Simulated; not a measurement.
## ScAl: from a guess to a relaxed structure

Theory: DFT PBE, scalar-relativistic, plane waves, PAW. Cutoff 420 eV, Gaussian smearing, Γ-centred meshes. Cell and atoms relax first on a coarse mesh and then on a finer one. In between, the cell is made exact in the group found at 0.06 Å. In metals the finer mesh still leaves noise of several meV/atom or more. The steps can't lower the symmetry of their start. No spin polarisation in the relaxation; trial moments died out in a coarse test.

The guess for ScAl was made by a generator: species swapped into a database cell of TePb (Fm-3m, No. 225), with Al on the Te sites and Sc on the Pb sites. Lengths were set from tabulated atomic sizes, so they are only a guess.

Space group Fm-3m (No. 225). a = 5.189 Å, b = 5.189 Å, c = 5.189 Å, α = 90.00°, β = 90.00°, γ = 90.00°
```csv
atom,site,symmetry,x,y,z
Sc,4a,m-3m,0.0000,0.0000,0.0000
Al,4b,m-3m,0.5000,0.0000,0.0000
```

Energies over the elements count from the elements' standard structures at the same level, with no fitted energy shifts.

Question: Describe the relaxed structure.

Answer: The symmetry stays Fm-3m (No. 225). The end has the rock salt type. The volume per atom grows by 29.7 %, from 17.5 to 22.6 Å³. The shortest distance goes from 2.59 Å (Sc–Al) to 2.83 Å (Sc–Al). The energy falls by about 0.30 eV/atom (the start's value is from the coarse mesh). Conventional cell: a = 5.659 Å. Sc is surrounded by 6 Al at 2.83 Å; Al is surrounded by 6 Sc at 2.83 Å.

```
Sc Al
1.0
     0.00000    2.82929    2.82929
     2.82929    0.00000    2.82929
     2.82929    2.82929    0.00000
Sc Al
1 1
Direct
  0.00000 0.00000 0.00000
  0.50000 0.50000 0.50000
```

Question: Give its energy and gap.

Answer:

* Formation energy: +0.13 eV/atom
* Gap on the 18×18×18 mesh of the 2-atom cell: 0 eV (a metal)

A positive value: parting into the elements would lower its energy.

The last run used Gaussian smearing of 0.10 eV. Symmetry constrained the relaxation, so the result can be a saddle point. Another cell of ScAl relaxed alike, in Pm-3m (a Materials Project cell), lies 0.58 eV/atom lower, so this cell isn't the stable form at this level.

Wall times with 2 atoms in the input, where recorded: PBE single point (2 runs), 0.62 to 2.2 s each; PBE cell relaxation (3 runs), 3.1 to 15 s each. They ran on one thread of Arm Neoverse V2. Launch command: `dft run input.yaml --threads 1 --pin off --max-ram 2560MiB --backend cpu --events-out ev --progress --plain --runs-dir out`. This isn't a like-for-like benchmark. The hosts were shared, so the times are rough. The program was a development build.
